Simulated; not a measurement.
**SnSb: straining the crystal, equal strain of all cell vectors**

A series on SnSb: equal strain of all cell vectors, -6 to +6 %; the shape is held and the atoms relax. Wanted: energy, stress and any gap along the series.

Computed with an electronic-structure code (DFT PBEsol, scalar-relativistic, plane waves, PAW, unless a step's input says otherwise).

2 further runs of the same task are left out: 2 set aside as unsound or not needed.

## 1. The system as given

The structure is cubic, space group Fm-3m (No. 225). Conventional cell: a = 6.087 Å, b = 6.087 Å, c = 6.087 Å, α = 90.00°, β = 90.00°, γ = 90.00°. Sn (site symmetry m-3m) has 6 Sb at 3.04 Å as nearest neighbours. Sb (site symmetry m-3m) has 6 Sn at 3.04 Å as nearest neighbours.

Structure file:

```
Sn Sb
1.0
     3.04360    3.04360    0.00000
    -3.04360    3.04360    0.00000
     0.00000    0.00000    6.08720
Sn Sb
2 2
Direct
  0.00000 0.00000 0.00000
  0.50000 0.50000 0.50000
  0.50000 0.50000 0.00000
  0.00000 0.00000 0.50000
```

The unstrained cell comes from an earlier run at this level (4 atoms, E(σ→0) -24715.8164 eV, gap none (metal)).

## 2. The cell strained by -2.0 %

File input.yaml:

```yaml
crystal:
  lattice:
    - [2.982726902, 2.982726902, 0.0]
    - [-2.982726902, 2.982726902, 0.0]
    - [0.0, 0.0, 5.9654538039]
  atoms:
    - { symbol: Sn, position: [0.0, 0.0, 0.0] }
    - { symbol: Sn, position: [0.5, 0.5, 0.5] }
    - { symbol: Sb, position: [0.5, 0.5, 0.0] }
    - { symbol: Sb, position: [0.0, 0.0, 0.5] }
basis:
  ecutwfc: 420
kpoints:
  mp_grid: { grid: [10, 10, 8] }
hamiltonian:
  xc: pbesol
scf:
  occupations: { method: gaussian, width: 0.1 }
output:
  forces: true
  stress: true
  eigenvalues: true
```

The log of the run (excerpt; [...] marks lines left out):

```text
Warning: RAYON_NUM_THREADS=1 ignored (pool sized by the plan → 1); use --threads N
[...]
Pseudopotentials: kind: paw
Pseudopotential: Sn, paw, valence charge 14, recommended cutoff 420 eV (normal), Sn.paw
Pseudopotential: Sb, paw, valence charge 15, recommended cutoff 420 eV (normal), Sb.paw
Functional definition: PBEsol
[...]
Crystal: 4 atoms, lattice volume = 106.145 Å³
Basis set: ecut = 420 eV, 2071 PW (Γ), exchange–correlation on 60×60×80 points (8 copies of the dense FFT grid, shifted against one another)
Bands: 35, of which v1, the nominal top of the filled ones, is band 29 counted from 1 (28 counted from 0)
Symmetry: 32 space group operations
Space group: Fm-3m (ITA 225), of the structure as read, at distance tolerance 4.7e-5 Å
k-points: 105 of 800
[...]
SCF iter   1: F=—  HF=-24715.746958 eV  |F-HF|=—  |Δ(HF+E_count)|=         —  Δρ=2.48e-3  dr2=4.79e-3  ethr=1.77e-3  ⟨swp⟩=6.5  Hψ=15751  notcnv=0  defer=12
[...]
SCF iter   7: F=-24715.739848 eV  HF=-24715.739848 eV  |F-HF|=9.88e-9  |Δ(HF+E_count)|=   1.11e-8  Δρ=4.39e-6  dr2=1.96e-8  ethr=1.72e-10  ⟨swp⟩=9.8  Hψ=18065  notcnv=0
[...]
SCF converged after 7 iterations
Free energy (F): -24715.739848 eV
[...]
E sigma→0 (E₀):  -24715.735038 eV
Entropy (-TS):   -0.009621 eV (-2.405 meV/atom)
Fermi energy:    11.194892 eV
[...]
--- Forces (eV/Å), atoms counted from 1 ---
  atom   1  Sn     0.00000000    -0.00000000     0.00000000
  atom   2  Sn     0.00000000    -0.00000000    -0.00000000
  atom   3  Sb     0.00000000     0.00000000     0.00000000
  atom   4  Sb    -0.00000000     0.00000000     0.00000000
[...]
--- Stress (GPa, compression-positive) ---
        4.209208       0.000000       0.000000
        0.000000       4.209208       0.000000
        0.000000       0.000000       4.058424
  P = ⅓ Tr σ = 4.1589 GPa (41.589 kbar)
--- Band table (eV; the first three rows and the last of 105) ---
[...]
```

Run time: 23 s. Hardware: 1 thread of an Arm CPU, shared host; peak memory 0.54 GiB.

The cell is held at each strain. Atoms start from the nearest strain of the same sign that is done. Symmetry fixes all atoms here, so a single point is enough.

## 3. At +2.0 %

Changes to input.yaml since step 2:

```diff
@@ -2,5 +2,5 @@
   lattice:
-    - [2.982726902, 2.982726902, 0.0]
-    - [-2.982726902, 2.982726902, 0.0]
-    - [0.0, 0.0, 5.9654538039]
+    - [3.1044708572, 3.1044708572, 0.0]
+    - [-3.1044708572, 3.1044708572, 0.0]
+    - [0.0, 0.0, 6.2089417143]
   atoms:
```

The log of the run (excerpt; [...] marks lines left out):

```text
Warning: RAYON_NUM_THREADS=1 ignored (pool sized by the plan → 1); use --threads N
[...]
[... 4 set-up lines as earlier in the session ...]
[...]
Crystal: 4 atoms, lattice volume = 119.680 Å³
Basis set: ecut = 420 eV, 2373 PW (Γ), exchange–correlation on 60×60×90 points (8 copies of the dense FFT grid, shifted against one another)
Bands: 35, of which v1, the nominal top of the filled ones, is band 29 counted from 1 (28 counted from 0)
[... 1 set-up line as earlier in the session ...]
Space group: Fm-3m (ITA 225), of the structure as read, at distance tolerance 4.9e-5 Å
k-points: 105 of 800
[...]
SCF iter   1: F=—  HF=-24715.760547 eV  |F-HF|=—  |Δ(HF+E_count)|=         —  Δρ=2.40e-3  dr2=6.80e-3  ethr=1.77e-3  ⟨swp⟩=6.4  Hψ=15415  notcnv=0  defer=11
[...]
SCF iter   7: F=-24715.753606 eV  HF=-24715.753606 eV  |F-HF|=7.92e-9  |Δ(HF+E_count)|=   2.34e-7  Δρ=5.03e-6  dr2=2.32e-8  ethr=1.72e-10  ⟨swp⟩=9.7  Hψ=16814  notcnv=0
[...]
SCF converged after 7 iterations
Free energy (F): -24715.753606 eV
[...]
E sigma→0 (E₀):  -24715.748147 eV
Entropy (-TS):   -0.010919 eV (-2.730 meV/atom)
Fermi energy:    9.330355 eV
[...]
--- Forces (eV/Å), atoms counted from 1 ---
  atom   1  Sn    -0.00000000     0.00000000     0.00000000
  atom   2  Sn    -0.00000000     0.00000000     0.00000000
  atom   3  Sb    -0.00000000     0.00000000     0.00000000
  atom   4  Sb    -0.00000000     0.00000000     0.00000000
[...]
--- Stress (GPa, compression-positive) ---
       -3.016347      -0.000000       0.000000
       -0.000000      -3.016347       0.000000
        0.000000       0.000000      -3.044437
  P = ⅓ Tr σ = -3.0257 GPa (-30.257 kbar)
--- Band table (eV; the first three rows and the last of 105) ---
[...]
```

Wall time 28 s (1 thread of an Arm CPU, shared host); peak memory 0.56 GiB.

## 4. The cell strained by -4.0 %

Changes to input.yaml since step 3:

```diff
@@ -2,5 +2,5 @@
   lattice:
-    - [3.1044708572, 3.1044708572, 0.0]
-    - [-3.1044708572, 3.1044708572, 0.0]
-    - [0.0, 0.0, 6.2089417143]
+    - [2.9218549244, 2.9218549244, 0.0]
+    - [-2.9218549244, 2.9218549244, 0.0]
+    - [0.0, 0.0, 5.8437098488]
   atoms:
```

The log of the run (excerpt; [...] marks lines left out):

```text
Warning: RAYON_NUM_THREADS=1 ignored (pool sized by the plan → 1); use --threads N
[...]
[... 4 set-up lines as earlier in the session ...]
[...]
Crystal: 4 atoms, lattice volume = 99.778 Å³
Basis set: ecut = 420 eV, 1923 PW (Γ), exchange–correlation on 60×60×80 points (8 copies of the dense FFT grid, shifted against one another)
Bands: 35, of which v1, the nominal top of the filled ones, is band 29 counted from 1 (28 counted from 0)
[... 1 set-up line as earlier in the session ...]
Space group: Fm-3m (ITA 225), of the structure as read, at distance tolerance 4.6e-5 Å
k-points: 105 of 800
[...]
SCF iter   1: F=—  HF=-24715.476502 eV  |F-HF|=—  |Δ(HF+E_count)|=         —  Δρ=2.78e-3  dr2=5.06e-3  ethr=1.77e-3  ⟨swp⟩=6.6  Hψ=16426  notcnv=0  defer=16
[...]
SCF iter   7: F=-24715.470518 eV  HF=-24715.470518 eV  |F-HF|=4.66e-10  |Δ(HF+E_count)|=   1.55e-8  Δρ=1.95e-6  dr2=4.37e-9  ethr=1.72e-10  ⟨swp⟩=9.5  Hψ=15221  notcnv=0
[...]
SCF converged after 7 iterations
Free energy (F): -24715.470518 eV
[...]
E sigma→0 (E₀):  -24715.466408 eV
Entropy (-TS):   -0.008218 eV (-2.055 meV/atom)
Fermi energy:    12.247364 eV
[...]
--- Forces (eV/Å), atoms counted from 1 ---
  atom   1  Sn    -0.00000000    -0.00000000     0.00000000
  atom   2  Sn    -0.00000000    -0.00000000    -0.00000000
  atom   3  Sb    -0.00000000     0.00000000     0.00000000
  atom   4  Sb    -0.00000000     0.00000000     0.00000000
[...]
--- Stress (GPa, compression-positive) ---
        9.818188       0.000000       0.000000
        0.000000       9.818188       0.000000
        0.000000       0.000000       9.462938
  P = ⅓ Tr σ = 9.6998 GPa (96.998 kbar)
--- Band table (eV; the first three rows and the last of 105) ---
[...]
```

It took 23 s on 1 thread of an Arm CPU, shared host; peak memory 0.52 GiB.

## 5. At +4.0 %

Changes to input.yaml since step 4:

```diff
@@ -2,5 +2,5 @@
   lattice:
-    - [2.9218549244, 2.9218549244, 0.0]
-    - [-2.9218549244, 2.9218549244, 0.0]
-    - [0.0, 0.0, 5.8437098488]
+    - [3.1653428347, 3.1653428347, 0.0]
+    - [-3.1653428347, 3.1653428347, 0.0]
+    - [0.0, 0.0, 6.3306856695]
   atoms:
```

The log of the run (excerpt; [...] marks lines left out):

```text
Warning: RAYON_NUM_THREADS=1 ignored (pool sized by the plan → 1); use --threads N
[...]
[... 4 set-up lines as earlier in the session ...]
[...]
Crystal: 4 atoms, lattice volume = 126.859 Å³
Basis set: ecut = 420 eV, 2477 PW (Γ), exchange–correlation on 60×60×90 points (8 copies of the dense FFT grid, shifted against one another)
Bands: 35, of which v1, the nominal top of the filled ones, is band 29 counted from 1 (28 counted from 0)
[... 1 set-up line as earlier in the session ...]
Space group: Fm-3m (ITA 225), of the structure as read, at distance tolerance 5.0e-5 Å
k-points: 105 of 800
[...]
SCF iter   1: F=—  HF=-24715.572549 eV  |F-HF|=—  |Δ(HF+E_count)|=         —  Δρ=2.49e-3  dr2=8.49e-3  ethr=1.77e-3  ⟨swp⟩=6.5  Hψ=15283  notcnv=0  defer=13
[...]
SCF iter   7: F=-24715.565226 eV  HF=-24715.565226 eV  |F-HF|=1.84e-9  |Δ(HF+E_count)|=   2.09e-7  Δρ=2.17e-6  dr2=5.94e-9  ethr=1.72e-10  ⟨swp⟩=8.1  Hψ=19223  notcnv=0
[...]
SCF converged after 7 iterations
Free energy (F): -24715.565226 eV
[...]
E sigma→0 (E₀):  -24715.559464 eV
Entropy (-TS):   -0.011524 eV (-2.881 meV/atom)
Fermi energy:    8.507344 eV
[...]
--- Forces (eV/Å), atoms counted from 1 ---
  atom   1  Sn     0.00000000    -0.00000000     0.00000000
  atom   2  Sn     0.00000000    -0.00000000    -0.00000000
  atom   3  Sb     0.00000000     0.00000000     0.00000000
  atom   4  Sb     0.00000000     0.00000000    -0.00000000
[...]
--- Stress (GPa, compression-positive) ---
       -5.241577       0.000000      -0.000000
        0.000000      -5.241577      -0.000000
       -0.000000      -0.000000      -5.246564
  P = ⅓ Tr σ = -5.2432 GPa (-52.432 kbar)
--- Band table (eV; the first three rows and the last of 105) ---
[...]
```

Run time: 31 s. Hardware: 1 thread of an Arm CPU, shared host; peak memory 0.58 GiB.

## 6. The cell strained by -6.0 %

Changes to input.yaml since step 5:

```diff
@@ -2,5 +2,5 @@
   lattice:
-    - [3.1653428347, 3.1653428347, 0.0]
-    - [-3.1653428347, 3.1653428347, 0.0]
-    - [0.0, 0.0, 6.3306856695]
+    - [2.8609829468, 2.8609829468, 0.0]
+    - [-2.8609829468, 2.8609829468, 0.0]
+    - [0.0, 0.0, 5.7219658936]
   atoms:
```

The log of the run (excerpt; [...] marks lines left out):

```text
Warning: RAYON_NUM_THREADS=1 ignored (pool sized by the plan → 1); use --threads N
[...]
[... 4 set-up lines as earlier in the session ...]
[...]
Crystal: 4 atoms, lattice volume = 93.671 Å³
Basis set: ecut = 420 eV, 1875 PW (Γ), exchange–correlation on 60×60×80 points (8 copies of the dense FFT grid, shifted against one another)
Bands: 35, of which v1, the nominal top of the filled ones, is band 29 counted from 1 (28 counted from 0)
[... 1 set-up line as earlier in the session ...]
Space group: Fm-3m (ITA 225), of the structure as read, at distance tolerance 4.5e-5 Å
k-points: 105 of 800
[...]
SCF iter   1: F=—  HF=-24714.971194 eV  |F-HF|=—  |Δ(HF+E_count)|=         —  Δρ=3.21e-3  dr2=5.69e-3  ethr=1.77e-3  ⟨swp⟩=6.6  Hψ=17116  notcnv=0  defer=18
[...]
SCF iter   6: F=-24714.966453 eV  HF=-24714.966453 eV  |F-HF|=1.00e-8  |Δ(HF+E_count)|=   6.02e-8  Δρ=7.10e-6  dr2=4.42e-8  ethr=1.72e-10  ⟨swp⟩=7.7  Hψ=17234  notcnv=0
[...]
SCF converged after 6 iterations
Free energy (F): -24714.966453 eV
[...]
E sigma→0 (E₀):  -24714.963013 eV
Entropy (-TS):   -0.006880 eV (-1.720 meV/atom)
Fermi energy:    13.384171 eV
[...]
--- Forces (eV/Å), atoms counted from 1 ---
  atom   1  Sn     0.00000000     0.00000000     0.00000000
  atom   2  Sn     0.00000000     0.00000000     0.00000000
  atom   3  Sb     0.00000000     0.00000000     0.00000000
  atom   4  Sb     0.00000000     0.00000000     0.00000000
[...]
--- Stress (GPa, compression-positive) ---
       17.358948       0.000000       0.000000
        0.000000      17.358948       0.000000
        0.000000       0.000000      16.760156
  P = ⅓ Tr σ = 17.1594 GPa (171.594 kbar)
--- Band table (eV; the first three rows and the last of 105) ---
[...]
```

Wall time 23 s (1 thread of an Arm CPU, shared host); peak memory 0.51 GiB.

## 7. Strain +6.0 %

Changes to input.yaml since step 6:

```diff
@@ -2,5 +2,5 @@
   lattice:
-    - [2.8609829468, 2.8609829468, 0.0]
-    - [-2.8609829468, 2.8609829468, 0.0]
-    - [0.0, 0.0, 5.7219658936]
+    - [3.2262148123, 3.2262148123, 0.0]
+    - [-3.2262148123, 3.2262148123, 0.0]
+    - [0.0, 0.0, 6.4524296247]
   atoms:
```

The log of the run (excerpt; [...] marks lines left out):

```text
Warning: RAYON_NUM_THREADS=1 ignored (pool sized by the plan → 1); use --threads N
[...]
[... 4 set-up lines as earlier in the session ...]
[...]
Crystal: 4 atoms, lattice volume = 134.320 Å³
Basis set: ecut = 420 eV, 2661 PW (Γ), exchange–correlation on 64×64×90 points (8 copies of the dense FFT grid, shifted against one another)
Bands: 35, of which v1, the nominal top of the filled ones, is band 29 counted from 1 (28 counted from 0)
[... 1 set-up line as earlier in the session ...]
Space group: Fm-3m (ITA 225), of the structure as read, at distance tolerance 5.1e-5 Å
k-points: 105 of 800
[...]
SCF iter   1: F=—  HF=-24715.289959 eV  |F-HF|=—  |Δ(HF+E_count)|=         —  Δρ=2.47e-3  dr2=1.00e-2  ethr=1.77e-3  ⟨swp⟩=6.4  Hψ=15175  notcnv=0  defer=7
[...]
SCF iter   8: F=-24715.282417 eV  HF=-24715.282417 eV  |F-HF|=7.64e-11  |Δ(HF+E_count)|=   9.45e-9  Δρ=1.63e-6  dr2=2.46e-9  ethr=1.72e-10  ⟨swp⟩=9.1  Hψ=16182  notcnv=0
[...]
SCF converged after 8 iterations
Free energy (F): -24715.282417 eV
[...]
E sigma→0 (E₀):  -24715.276227 eV
Entropy (-TS):   -0.012380 eV (-3.095 meV/atom)
Fermi energy:    7.746308 eV
[...]
--- Forces (eV/Å), atoms counted from 1 ---
  atom   1  Sn    -0.00000000    -0.00000000     0.00000000
  atom   2  Sn    -0.00000000    -0.00000000    -0.00000000
  atom   3  Sb     0.00000000    -0.00000000     0.00000000
  atom   4  Sb    -0.00000000    -0.00000000     0.00000000
[...]
--- Stress (GPa, compression-positive) ---
       -6.798477      -0.000000       0.000000
       -0.000000      -6.798477       0.000000
        0.000000       0.000000      -6.795024
  P = ⅓ Tr σ = -6.7973 GPa (-67.973 kbar)
--- Band table (eV; the first three rows and the last of 105) ---
[...]
```

Wall time 34 s (1 thread of an Arm CPU, shared host); peak memory 0.59 GiB.

## 8. The series

```
strain (%)  ΔE (meV/atom)  a (Å)  b (Å)  c (Å)    σxx    σyy    σzz
      -6.0          213.4  4.046  4.046  5.722  17.36  17.36  16.76
      -4.0           87.5  4.132  4.132  5.844   9.82   9.82   9.46
      -2.0           20.3  4.218  4.218  5.965   4.21   4.21   4.06
      +0.0            0.0  4.304  4.304  6.087   0.06   0.06  -0.01
      +2.0           17.1  4.390  4.390  6.209  -3.02  -3.02  -3.04
      +4.0           64.2  4.476  4.476  6.331  -5.24  -5.24  -5.25
      +6.0          135.1  4.563  4.563  6.452  -6.80  -6.80  -6.80
```

ΔE is over the unstrained cell. Stress in GPa, positive in compression, on the Cartesian axes of the input. 

## 9. Outcome

```
                               quantity                     value
                    largest energy cost  213.4 meV/atom at -6.0 %
(1/V) d²E/dε² at zero strain, cubic fit                   551 GPa
```

**Reading.** From the curvature follows nine times the bulk modulus at fixed shape: 551 GPa. Compression by 6 % costs 213.4 meV/atom and stretching 135.1. The runs treat Sb without spin-orbit coupling.
